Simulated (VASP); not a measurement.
**Fe under changes of volume**

One of the cells (11.006 Å³/atom); the others are scaled copies at fixed shape and fractional positions:

```
CELL_PARAMETERS angstrom
-1.40127 1.40127 1.40127
1.40127 -1.40127 1.40127
1.40127 1.40127 -1.40127
ATOMIC_POSITIONS crystal
Fe 0.00000 0.00000 0.00000
```

- Program: VASP 6.6.1
- Functional: PBE
- Dispersion: D3(BJ)
- Potentials or basis: VASP PAW PBE potentials, release 64 (Fe)
- Cutoff: 520 eV
- k mesh: 12 × 12 × 12
- Occupations: fermi-dirac, width 0.05 eV
- Spin: collinear spin, ferromagnetic start
- Starting moments: [3.0] μB

```tsv
volume (Å³/atom)	energy over the lowest point (meV/atom)	pressure (GPa)	moment (μB per cell)
10.566	12.34	9.5	2.04
10.786	2.73	4.6	2.07
11.006	0.00	-0.3	2.11
11.226	3.06	-3.5	2.16
11.446	?	?	?
```

Task: What does the run at 11.446 Å³/atom give?

Result: Energy over the lowest point 10.05 meV/atom; pressure -6.3 GPa; moment 2.23 μB per cell.

Worked out: A Birch-Murnaghan fit of order 2 (a polynomial in V^(-2/3)) to the other rows has its minimum at 11.00 Å³/atom with B0 = V·E''(V) = 220 GPa. It gives 11.69 meV/atom at 11.446 Å³/atom, against the run's 10.05, and -dE/dV = -8.1 GPa, against -6.3. A straight line through the other rows of the moment, of slope 0.182 μB per Å³/atom, extrapolates to 2.19 μB, against the run's 2.23.

Energies are extrapolated to zero smearing.

Caveats: pairwise dispersion overbinds metals, which lowers pressure and volume.

Time and hardware: 5 timed runs behind this (PBE+D3(BJ) equation of state) needed 12 to 15 s of wall time each (median 14 s), on one MPI rank of Intel Xeon Platinum 8488C (Sapphire Rapids). Launch command: `mpirun -np 1 vasp_std > vasp.out`. The hosts were shared with other jobs, which can slow a run.
